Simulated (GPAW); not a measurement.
Runs of GPAW 26.7.0 on Nb. It takes space group Im-3m (No. 229, cubic). The conventional cell has a = 3.328 Å, b = 3.328 Å, c = 3.328 Å, α = 90.00°, β = 90.00°, γ = 90.00°. Around Nb (site symmetry m-3m) lie 8 Nb at 2.88 Å. 

| task | level | potentials or basis | cell | k mesh | cutoff (eV) | eigensolver | optimizer | fmax | max steps | convergence | mesh quality | gap on the mesh (eV) | pressure (GPa) | relaxed volume (Å³/atom) |
| --- | --- | --- | --- | --- | --- | --- | --- | --- | --- | --- | --- | --- | --- | --- |
| relaxation of cell and atoms | BLYP | PAW data sets generated in the run's folder for this functional, pw | relaxed | 11 × 11 × 11 | 600 | davidson | FIRE | 0.05 eV/Å | 100 | density=1e-05 forces=0.0001 | not flagged | none | -0.3 | 18.82 |
| band structure | BLYP | PAW data sets generated in the run's folder for this functional, pw | as given | 11 × 11 × 11 | 600 | davidson | - | - | - | - | not flagged | - | (a) | - |
| band structure | PBEsol | PAW data sets generated in the run's folder for this functional, pw | as given | 11 × 11 × 11 | 600 | - | - | - | - | - | not flagged | - | -8.5 | - |
| one-shot levels on a semilocal density | LDA | the program's PAW data sets (release 1.2.1) made for this functional, pw | as given | 7 × 7 × 7 | 500 | - | - | - | - | - | coarse | none | -12.6 | - |
| relaxation of cell and atoms | RPBE | the program's PAW data sets (release 1.2.1) made for this functional, pw | relaxed | 11 × 11 × 11 | 600 | - | FIRE | 0.01 eV/Å | 40 | density=1e-05 forces=0.0001 | not flagged | none | -0.1 | (b) |

Alike in all rows: no spin polarisation; smearing fermi-dirac 0.05 eV.

**Question.** Fill in the values left out.

**Answer.** (a) 3.1; (b) 18.46.

Caveats: some runs use coarse meshes; the real-space grid changes only in steps as the cell moves (some runs); the cutoff is short for stress and forces, so pressures can be off by a GPa or more (some runs); one-shot exact exchange on a metal's smeared states is rough (some runs).

A k mesh can miss the band edges, and the runs leave out spin-orbit coupling on Nb.

A gap of «none» marks a metal or a gap under the smearing width.

Runs at the PBE level aren't shown here.

Time and hardware: 5 timed runs behind this took 17 s to 9 min of wall time each (median 42 s), on one thread of Arm Neoverse V1 or Intel Xeon Platinum 8488C (Sapphire Rapids). Among them: BLYP band structure, 17 s; PBEsol band structure, 30 s; BLYP cell relaxation, 42 s; RPBE cell relaxation, 46 s. Each time covers all that its run computed. The hosts were shared with other jobs, which can slow a run.
